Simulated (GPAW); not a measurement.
# MgZnO2 (P3m1) in GPAW: convergence with density grid spacing (A)

Aim: find how far density grid spacing (A) must go before the results for MgZnO2 settle, at LDA. This setting moves, with any that are tied to it; all else stays.

All numbers are computed with GPAW 26.7.0; they aren't measurements. Logs are shortened: lines on timing, memory, paths and dates and some standing lists are left out, and cuts for length are marked. The log counts tension as positive stress, the text compression.

**1. The structure**

It takes space group P3m1 (No. 156, trigonal). The conventional cell has a = 3.306 Å, b = 3.306 Å, c = 5.209 Å, α = 90.00°, β = 90.00°, γ = 120.00°. Around Zn (site symmetry 3m) lie 4 O at 2.01 Å. Mg (site symmetry 3m) has 4 O at 1.99 to 2.01 Å as nearest neighbours. O (site symmetry 3m) has 3 Mg at 1.99 Å and 1 Zn at 2.01 Å as nearest neighbours. Around O (site symmetry 3m) lie 3 Zn at 2.01 Å and 1 Mg at 2.01 Å.

The cell comes from a database or a generator and needn't be the stable form of this composition.

**2. With density grid spacing (A) 0.24**

The input, run.py:

```python
from ase.dft.bandgap import bandgap
from ase.io import read, write
from ase.units import GPa
from gpaw import GPAW, PW

atoms = read('MgZnO2.xyz')

calc = GPAW(mode=PW(800),
            h=0.24,
            xc='LDA',
            kpts={'size': (6, 6, 3), 'gamma': True},
            occupations={'name': 'fermi-dirac', 'width': 0.05},
            nbands=30,
            convergence={'density': 1e-05, 'energy': 1e-05},
            maxiter=100,
            txt='gpaw.txt')
atoms.calc = calc
energy = atoms.get_potential_energy()
forces = atoms.get_forces()
stress = atoms.get_stress()
calc.write('gs.gpw')
write('result.traj', atoms)
print(f'Energy: {energy:.6f} eV')
print('Forces (eV/A):')
print(forces.round(4))
print('Stress (GPa):', (stress / GPa).round(3))
print('Fermi level:', round(calc.get_fermi_level(), 4), 'eV')
print(f'Gap: {bandgap(calc)[0]:.4f} eV, direct: {bandgap(calc, direct=True)[0]:.4f} eV')
```

The input, MgZnO2.xyz:

```xyz
4
Lattice="3.3057012125 0.0000000000 0.0000000000 -1.6528506062 2.8628212273 0.0000000000 0.0000000000 0.0000000000 5.2091000000" Properties=species:S:1:pos:R:3 pbc="T T T"
Zn     1.6528506064      0.9542737423      0.0165857744
Mg    -0.0000000001      1.9085474850      2.5875683340
O      1.6528506064      0.9542737423      2.0281318304
O     -0.0000000001      1.9085474850      4.5982392612
```

Potentials or basis: the program's PAW data sets (release 1.2.1) made for this functional, pw.

Command:

```bash
OMP_NUM_THREADS=1 python run.py
```

Wall time 1.1 s (1 thread of Arm Neoverse V2, shared host); peak memory 0.13 GiB.

The program refused the input.

**3. With density grid spacing (A) 0.2**

Edit run.py of step 2 so:

```diff
@@ -8,3 +8,3 @@
 calc = GPAW(mode=PW(800),
-            h=0.24,
+            h=0.2,
             xc='LDA',
```

MgZnO2.xyz is that of step 2.

Potentials or basis: the program's PAW data sets (release 1.2.1) made for this functional, pw.

Command:

```bash
OMP_NUM_THREADS=1 python run.py
```

gpaw.txt:

```text
__  _  _
 | _ |_)|_||  |
 |__||  | ||/\| - 26.7.0

Input parameters:
  mode=PW(ecut=800.0),
  convergence={'density': 1e-05, 'energy': 1e-05},
  h=0.2,
  kpts=MonkhorstPack(size=(6, 6, 3), gamma=True),
  maxiter=100,
  nbands=30,
  occupations=Occupations(name='fermi-dirac', width=0.05),
  xc=XC(name='LDA')

Diagonalizing LCAO Hamiltonian
Converting LCAO to pw mode

        O

        Mg

           O

           Zn

Atoms  # Å, Bohr magnetons
|   | symbol |         x |        y |        z |    initial magnetic moments |
|---|--------|-----------|----------|----------|-----------------------------|
| 0 |     Zn |  1.652851 | 0.954274 | 0.016586 | ( 0.0000,  0.0000,  0.0000) |
| 1 |     Mg | -0.000000 | 1.908547 | 2.587568 | ( 0.0000,  0.0000,  0.0000) |
| 2 |      O |  1.652851 | 0.954274 | 2.028132 | ( 0.0000,  0.0000,  0.0000) |
| 3 |      O | -0.000000 | 1.908547 | 4.598239 | ( 0.0000,  0.0000,  0.0000) |

Unit cell  # Å
| periodic |         x |        y |        z |  lengths |     angles |
|----------|-----------|----------|----------|----------|------------|
|      yes |  3.305701 | 0.000000 | 0.000000 | 3.305701 |  90.000000 |
|      yes | -1.652851 | 2.862821 | 0.000000 | 3.305701 |  90.000000 |
|      yes |  0.000000 | 0.000000 | 5.209100 | 5.209100 | 120.000000 |

Number of symmetries: 6
Symmetry operations  # r_c * U_cc + t_c -> r_c
|   | kind |            matrix            |
|---|------|------------------------------|
| 0 |  σ   |  1, 1, 0,  0,-1, 0,  0, 0, 1 |
| 1 |  E   |  1, 0, 0,  0, 1, 0,  0, 0, 1 |
| 2 |  C3  |  0, 1, 0, -1,-1, 0,  0, 0, 1 |
| 3 |  σ   |  0,-1, 0, -1, 0, 0,  0, 0, 1 |
| 4 |  σ   | -1, 0, 0,  1, 1, 0,  0, 0, 1 |
| 5 |  C3  | -1,-1, 0,  1, 0, 0,  0, 0, 1 |

BZ-sampling:
  Number of BZ points: 108
  Number of IBZ points: 17

  Monkhorst-Pack size: [6, 6, 3]
  Monkhorst-Pack shift: [0.08333333333333333, 0.08333333333333333, 0.0]

K-points  # in reciprocal-cell coordinates
|     |                                coordinates |     weight |
|-----|--------------------------------------------|------------|
|   0 | (  0.00000000,   0.00000000,   0.00000000) | 0.00925926 |
|   1 | (  0.00000000,   0.00000000,   0.33333333) | 0.01851852 |
|   2 | (  0.16666667,   0.00000000,  -0.33333333) | 0.05555556 |
|   3 | (  0.16666667,   0.00000000,   0.00000000) | 0.05555556 |
|   4 | (  0.16666667,   0.00000000,   0.33333333) | 0.05555556 |
|   5 | (  0.33333333,  -0.16666667,   0.00000000) | 0.05555556 |
|   6 | (  0.33333333,  -0.16666667,   0.33333333) | 0.11111111 |
|   7 | (  0.33333333,   0.00000000,  -0.33333333) | 0.05555556 |
|   8 | (  0.33333333,   0.00000000,   0.00000000) | 0.05555556 |
|   9 | (  0.33333333,   0.00000000,   0.33333333) | 0.05555556 |
| ... |                                            |            |
|  16 | (  0.50000000,   0.50000000,   0.33333333) | 0.05555556 |

Plane wave coefficients: 2575
Cutoff: 800.0 eV

Spin-components: 1 (collinear spins)
Bands:           30
Projectors:      21
Spin-degeneracy: 2
Datatype:        complex128

Parallelization:
  kpt:    1
  domain: 1
  band:   1

Density:
  Valence electrons: 34.0
  Components: 1
  Grid points: [18 18 27]
  Charge: 0.0  # |e|

Potential:
  Grid points: [18 18 27]

species:
  Zn:
    name:    Zinc
    Z:       30.0
    valence: 12
    core:    18
    charge:  0.0  # [|e|]
    compensation charges:
      type: gauss
      rc: 0.37  # [Å]
      lmax: 2
    cutoffs:
      filter: 2.14  # [Å]
      core: 2.28  # [Å]
    projectors
    | kind |    occ | energy [eV] | rcut [Å] |
    |------|--------|-------------|----------|
    |   4s |  2.000 |      -6.218 |    1.286 |
    |   4p |  0.000 |      -1.230 |    1.270 |
    |   3d | 10.000 |     -10.426 |    1.180 |
    |    s |        |      20.994 |    1.286 |
    |    p |        |      25.981 |    1.270 |
    |    d |        |      16.786 |    1.180 |

    Using partial waves for Zn as LCAO basis

  Mg:
    name:    Magnesium
    Z:       12.0
    valence: 10
    core:    2
    charge:  0.0  # [|e|]
    compensation charges:
      type: gauss
      rc: 0.33  # [Å]
      lmax: 2
    cutoffs:
      filter: 1.86  # [Å]
      core: 0.54  # [Å]
    projectors
    | kind |    occ | energy [eV] | rcut [Å] |
    |------|--------|-------------|----------|
    |   2s |  2.000 |     -79.291 |    1.090 |
    |   3s |  2.000 |      -4.782 |    1.090 |
    |   2p |  6.000 |     -46.725 |    1.085 |
    |   3p |  0.000 |      -1.374 |    1.085 |
    |    d |        |       0.000 |    1.037 |

    Using partial waves for Mg as LCAO basis

  O:
    name:    Oxygen
    Z:       8.0
    valence: 6
    core:    2
    charge:  0.0  # [|e|]
    compensation charges:
      type: gauss
      rc: 0.21  # [Å]
      lmax: 2
    cutoffs:
      filter: 1.17  # [Å]
      core: 0.83  # [Å]
    projectors
    | kind |    occ | energy [eV] | rcut [Å] |
    |------|--------|-------------|----------|
    |   2s |  2.000 |     -23.752 |    0.688 |
    |   2p |  4.000 |      -9.195 |    0.598 |
    |    s |        |       3.459 |    0.688 |
    |    p |        |      18.016 |    0.598 |
    |    d |        |       0.000 |    0.619 |

    Using partial waves for O as LCAO basis

Reference energy: -58270.947857  # eV

eigensolver:
  PPCG
  Converge bands: occupied
  niter=2

density mixing:
  MSR1-Mixer
  Pratt-step length: 0.05
  Maximum mixing coefficient: 0.75
  Old densities: 10
  SVD Regularization: 0.005
  Good broyden scale: 1.0
  Trust region scale: 1.0
  Backstep threshold: 4.0
  History deletion threshold: 6.0
  Fourier metric: weight=20.0, sigma=0.015

occupation numbers:
  Fermi-Dirac:
    width: 0.0500  # eV

poisson solver:
  ecut: 6400.0  # eV

xc functional:
  name: None

convergence criteria:
- Maximum integral of absolute [dens]ity change: 1e-05 electrons / valence electron
- Maximum [total energy] change in last 3 cyles: 1e-05 eV / valence electron
- Maximum integral of absolute [eigenst]ate change: 4e-08 eV^2 / valence electron
maximum number of iterations: 100

SCF iterations
|iter     | |      energy | eigst |  dens |
|---------|-|-------------|-------|-------|
|iter:   1| |  -27.676485 | +0.18 |       |
|iter:   2| |  -26.690432 | -1.76 | -0.96 |
|iter:   3| |  -24.227711 | -0.87 | -1.01 |
|iter:   4| |  -24.193536 | -3.09 | -1.55 |
|iter:   5| |  -24.183884 | -2.95 | -1.81 |
|iter:   6| |  -24.182540 | -4.24 | -2.65 |
|iter:   7| |  -24.182531 | -5.42 | -3.04 |
|iter:   8| |  -24.182543c| -5.89 | -3.37 |
|iter:   9| |  -24.182542c| -6.70 | -4.07 |
|iter:  10| |  -24.182542c| -7.98c| -4.61 |
|iter:  11| |  -24.182542c| -7.62c| -5.38c|

Converged in 11 steps
Energy contributions relative to reference atoms: (reference = -58270.947857)

Energy contributions:
  Kinetic:          23.517698
  Coulomb:         -21.614861
  Zero:              0.332374
  External:          0.000000
  Xc:              -26.417752
  Entropy:          -0.000000
  Spinorbit:         0.000000
  ----------------------------
  Free energy:     -24.182542
  Extrapolated:    -24.182542

dipole moment: (0.039605, -0.022865, -7.914378)  # |e|*Ang

Fermi level: 3.424
Eigenvalues  # (at kpt = [0.000, 0.000, 0.000])
| band index |      eig [eV] | occ [0-2] |
|------------|---------------|-----------|
|          0 |       -69.270 |     2.000 |
|        ... |               |           |
|          9 |        -1.664 |     2.000 |
|         10 |        -1.585 |     2.000 |
|         11 |        -1.585 |     2.000 |
|         12 |         1.377 |     2.000 |
|         13 |         1.377 |     2.000 |
|         14 |         2.386 |     2.000 |
[... 8 lines left out ...]
|         23 |        17.234 |     0.000 |
|         24 |        17.689 |     0.000 |
|        ... |               |           |
|         29 |        21.696 |     0.000 |

Gap: 1.643 eV
Transition (v -> c):
  (s=0, k=0, n=16, [0.00, 0.00, 0.00]) -> (s=0, k=0, n=17, [0.00, 0.00, 0.00])
No difference between direct/indirect transitions

Forces  # eV/Ang
|        x |        y |        z |
|----------|----------|----------|
| -0.00000 |  0.00000 |  0.06000 |  # Zn   0
|  0.00000 | -0.00000 | -0.00080 |  # Mg   1
| -0.00000 |  0.00000 | -0.29609 |  # O    2
| -0.00000 |  0.00000 |  0.29402 |  # O    3

Stress tensor  # eV/Ang^3
|         x |         y |        z |
|-----------|-----------|----------|
|  0.063785 | -0.000000 | 0.000000 |
| -0.000000 |  0.063785 | 0.000000 |
|  0.000000 |  0.000000 | 0.062594 |

# Writing to gs.gpw (mode='')
```

Run time: 19 s. Hardware: 1 thread of Arm Neoverse V2, shared host; peak memory 0.18 GiB.

What came out:

```yaml
Free_energy: -24.1825 eV
Pressure: -10.2 GPa
Band_gap_on_the_k_mesh: 1.64 eV, direct
```

**4. With density grid spacing (A) 0.17**

Edit run.py of step 3 so:

```diff
@@ -8,3 +8,3 @@
 calc = GPAW(mode=PW(800),
-            h=0.2,
+            h=0.17,
             xc='LDA',
```

MgZnO2.xyz is that of step 3.

Command:

```bash
OMP_NUM_THREADS=1 python run.py
```

Wall time 17 s (1 thread of Arm Neoverse V2, shared host); peak memory 0.18 GiB.

What came out:

```
Free energy            : -24.1702 eV
Pressure               : -10.2 GPa
Largest force          : 0.301 eV/Å
Band gap on the k mesh : 1.64 eV, direct
```

**5. With density grid spacing (A) 0.15**

Edit run.py of step 4 so:

```diff
@@ -8,3 +8,3 @@
 calc = GPAW(mode=PW(800),
-            h=0.17,
+            h=0.15,
             xc='LDA',
```

MgZnO2.xyz is that of step 4.

Command:

```bash
OMP_NUM_THREADS=1 python run.py
```

It took 26 s on 1 thread of Arm Neoverse V2, shared host; peak memory 0.19 GiB.

Results (log left out):

| Quantity | Value |
| --- | --- |
| Free energy | -24.1684 eV |
| Pressure | -10.2 GPa |
| Largest force | 0.301 eV/Å |
| Band gap on the k mesh | 1.64 eV, direct |

**6. With density grid spacing (A) 0.13**

Edit run.py of step 5 so:

```diff
@@ -8,3 +8,3 @@
 calc = GPAW(mode=PW(800),
-            h=0.15,
+            h=0.13,
             xc='LDA',
```

MgZnO2.xyz is that of step 5.

Potentials or basis: the program's PAW data sets (release 1.2.1) made for this functional, pw.

Command:

```bash
OMP_NUM_THREADS=1 python run.py
```

Wall time 34 s (1 thread of Arm Neoverse V2, shared host); peak memory 0.22 GiB.

It converged, with:

| Quantity | Value |
| --- | --- |
| Free energy | -24.1684 eV |
| Pressure | -10.2 GPa |
| Largest force | 0.301 eV/Å |
| Band gap on the k mesh | 1.64 eV, direct |

**7. With density grid spacing (A) 0.11**

Edit run.py of step 6 so:

```diff
@@ -8,3 +8,3 @@
 calc = GPAW(mode=PW(800),
-            h=0.13,
+            h=0.11,
             xc='LDA',
```

MgZnO2.xyz is that of step 6.

Command:

```bash
OMP_NUM_THREADS=1 python run.py
```

Wall time 39 s (1 thread of Arm Neoverse V2, shared host); peak memory 0.27 GiB.

Results (log left out):

```
Free energy            : -24.1684 eV
Pressure               : -10.2 GPa
Largest force          : 0.301 eV/Å
Band gap on the k mesh : 1.64 eV, direct
```

**8. With density grid spacing (A) 0.09**

Edit run.py of step 7 so:

```diff
@@ -8,3 +8,3 @@
 calc = GPAW(mode=PW(800),
-            h=0.11,
+            h=0.09,
             xc='LDA',
```

MgZnO2.xyz is that of step 7.

Command:

```bash
OMP_NUM_THREADS=1 python run.py
```

Run time: 83 s. Hardware: 1 thread of Arm Neoverse V2, shared host; peak memory 0.39 GiB.

The run converged. Its results:

```
Free energy            : -24.1684 eV
Pressure               : -10.2 GPa
Largest force          : 0.301 eV/Å
Band gap on the k mesh : 1.64 eV, direct
```

**9. Summary**

```tsv
density grid spacing (A)	energy less the tightest run, at zero smearing (meV/atom)	SCF cycles	CPU time (s)	peak memory (GiB)
0.24	refused	-	-	-
0.2	-3.54	11	19	0.18
0.17	-0.45	11	17	0.18
0.15	0.00	11	26	0.19
0.13	0.00	11	34	0.22
0.11	0.00	11	39	0.27
0.09	0.00	11	83	0.39
```

Against the tightest run, the energy stays within 1 meV/atom from 0.17 on. The tightest run that finished is the yardstick and may itself not be fully converged.
